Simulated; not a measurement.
Orbital-resolved density of states of Zr$_{2}$Cu

```xyz
3
Lattice="-1.6102 1.6102 5.5916 1.6102 -1.6102 5.5916 1.6102 1.6102 -5.5916" Properties=species:S:1:pos:R:3 pbc="T T T"
Zr    0.0000    0.0000    3.8023
Zr    0.0000    0.0000    7.3809
Cu    0.0000    0.0000    0.0000
```

Atom numbers follow the list: Zr1, Zr2, Cu3.

The cell comes from COD entry 1524981, which wasn't checked; take it as a given geometry.

Spin polarisation is left out, and whether a magnetic state lies lower isn't shown here.

Method: DFT, LDA, all-electron LAPW, scalar-relativistic.

The runs use a Γ-centred 14×14×14 k mesh, Fermi–Dirac smearing of 0.05 eV, basis error target 1 meV/atom, no spin polarisation.

States per eV for one atom of each kind, in 0.4 eV bins named by their centres, from the Fermi level, projected on a minimal set of Löwdin-orthogonalised atomic shells; orbitals are real harmonics on the Cartesian axes, equal curves share a column, and empty bins are left out, as is all above 2.8 eV, near the top of the computed bands.

Zr1 4d:

```
# E all dz2 dxz=dyz dx2-y2 dxy
-5.9 0.01 0.00 0.00 0.00 0.00
-5.5 0.02 0.00 0.01 0.00 0.00
-5.1 0.04 0.00 0.01 0.00 0.00
-4.7 0.09 0.01 0.03 0.00 0.01
-4.3 0.20 0.02 0.07 0.00 0.03
-3.9 0.42 0.09 0.06 0.07 0.16
-3.5 0.62 0.20 0.10 0.15 0.08
-3.1 0.36 0.06 0.08 0.06 0.07
-2.7 0.27 0.07 0.05 0.03 0.08
-2.3 0.48 0.10 0.08 0.03 0.19
-1.9 0.78 0.12 0.13 0.14 0.25
-1.5 1.26 0.09 0.27 0.46 0.17
-1.1 1.54 0.19 0.39 0.41 0.17
-0.7 1.29 0.53 0.23 0.14 0.16
-0.3 0.41 0.06 0.11 0.04 0.09
0.1 0.87 0.11 0.20 0.22 0.14
0.5 1.48 0.16 0.26 0.54 0.25
0.9 1.13 0.17 0.26 0.19 0.25
1.3 2.64 0.48 0.58 0.43 0.57
1.7 1.41 0.45 0.23 0.23 0.28
2.1 0.88 0.28 0.14 0.12 0.20
2.5 0.52 0.10 0.10 0.08 0.14
```

Cu3 3d:

```
# E all dz2 dxz=dyz dx2-y2 dxy
-5.5 0.01 0.00 0.00 0.00 0.00
-5.1 0.02 0.00 0.00 0.01 0.00
-4.7 0.07 0.00 0.00 0.06 0.01
-4.3 0.30 0.02 0.01 0.23 0.04
-3.9 1.99 0.46 0.34 0.52 0.33
-3.5 9.19 1.64 2.18 1.58 1.62
-3.1 9.16 1.75 1.87 1.10 2.57
-2.7 1.09 0.22 0.14 0.49 0.10
-2.3 0.75 0.17 0.09 0.36 0.03
-1.9 0.51 0.08 0.07 0.24 0.05
-1.5 0.38 0.13 0.05 0.13 0.02
-1.1 0.34 0.18 0.03 0.08 0.02
-0.7 0.29 0.23 0.02 0.01 0.01
-0.3 0.05 0.01 0.01 0.02 0.00
0.1 0.10 0.02 0.01 0.06 0.00
0.5 0.14 0.03 0.01 0.08 0.00
0.9 0.05 0.01 0.01 0.01 0.01
1.3 0.14 0.01 0.04 0.00 0.05
1.7 0.10 0.00 0.03 0.00 0.04
2.1 0.07 0.00 0.02 0.00 0.02
2.5 0.03 0.00 0.02 0.00 0.00
```

Zr1 5s:

```
# E all
-6.7 0.01
-6.3 0.05
-5.9 0.08
-5.5 0.10
-5.1 0.10
-4.7 0.10
-4.3 0.11
-3.9 0.20
-3.5 0.20
-3.1 0.09
-2.7 0.13
-2.3 0.15
-1.9 0.21
-1.5 0.11
-1.1 0.11
-0.7 0.10
-0.3 0.04
0.1 0.09
0.5 0.12
0.9 0.04
1.3 0.05
1.7 0.04
2.1 0.05
2.5 0.04
```

Cu3 4s:

```
# E all
-6.7 0.02
-6.3 0.07
-5.9 0.13
-5.5 0.20
-5.1 0.23
-4.7 0.29
-4.3 0.38
-3.9 0.27
-3.5 0.09
-3.1 0.07
-2.7 0.07
-2.3 0.11
-1.9 0.07
-1.5 0.08
-1.1 0.14
-0.7 0.11
-0.3 0.03
0.1 0.05
0.5 0.10
0.9 0.03
1.3 0.04
1.7 0.05
2.1 0.04
2.5 0.02
```

The run behind this (3 atoms in its input) needed 3.6 min of wall time on one thread of Arm Neoverse V1, with a peak memory of 1.2 GiB. Launch command: `dft run input.yaml --threads 1 --pin off --max-ram 4096MiB --backend cpu --events-out ev --progress --plain --runs-dir out`. The host was shared, so the time is rough. The program was a development build.
